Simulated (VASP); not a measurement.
Set up this calculation in VASP 6.6.1, as the native input.

```yaml
Task: single point
Functional: PBEsol
Potentials_or_basis: VASP PAW PBE potentials, release 64 (Zr_sv, O)
Cutoff: 520 eV
k_mesh: 2 × 2 × 2
Occupations: fermi-dirac, width 0.17 eV
Spin: no spin polarisation
Dipole_correction: no
Further_INCAR_settings: ALGO = Normal; EDIFF = 1e-06; NBANDS = 60
```

The structure of ZrO2 lies in POSCAR:

```
ZrO2
1.0
   -3.6120000000     -3.6120000000      0.0000000000
    3.6120000000     -3.6120000000      0.0000000000
    0.0000000000      0.0000000000      5.2120000000
Zr O
4 8
Direct
    0.5210548173      0.5282530454     -0.0247313891
    0.0414313400      0.5438953488      0.4725249424
    0.0133167220     -0.0340254707     -0.0271680737
    0.5348975637      0.0249307863      0.5125479662
    0.1934108527      0.3516057586      0.1065617805
    0.2441722038      0.2307170543      0.6787413661
    0.2924141750      0.8024086379      0.2750383730
    0.2177048726      0.6747369878      0.7733499616
    0.7998062016      0.7251107420      0.2266308519
    0.7432447398      0.7556755260      0.7120491174
    0.7177187154      0.2905869324      0.3032617038
    0.7754014396      0.2121677741      0.8005947813
```

One way to write it, as run:

INCAR

```
SYSTEM = ZrO2
ALGO = Normal ; EDIFF = 1E-6
ENCUT = 520 ; GGA = PS
ISIF = 2 ; ISMEAR = -1
LASPH = .TRUE. ; LCHARG = .FALSE.
LREAL = .FALSE. ; LWAVE = .FALSE.
NBANDS = 60 ; NELM = 100
PREC = Accurate ; SIGMA = 0.17
```

KPOINTS

```
k-points
0
G
  2 2 2
  0 0 0
```

Potentials or basis: VASP PAW PBE potentials, release 64 (Zr_sv, O).

Launch:

```bash
$ cat potpaw_PBE.64/Zr_sv/POTCAR potpaw_PBE.64/O/POTCAR > POTCAR
$ mpirun -np 1 vasp_std > vasp.out
```

It gave:

```json
{"Pressure": "5.7 GPa", "Largest force": "4.517 eV/Å", "Band gap on the k mesh": "2.90 eV, indirect (least direct gap 2.91 eV)"}
```

Caveat: the k mesh is coarse (spacing up to 0.62 Å⁻¹), so the values aren't converged; the PAW data sets were made with another functional, which shifts forces and pressure a little.

It took 61 s on 1 thread of Intel(R) Xeon(R) Platinum 8488C (Sapphire Rapids) (shared host), peak memory 0.25 GiB.
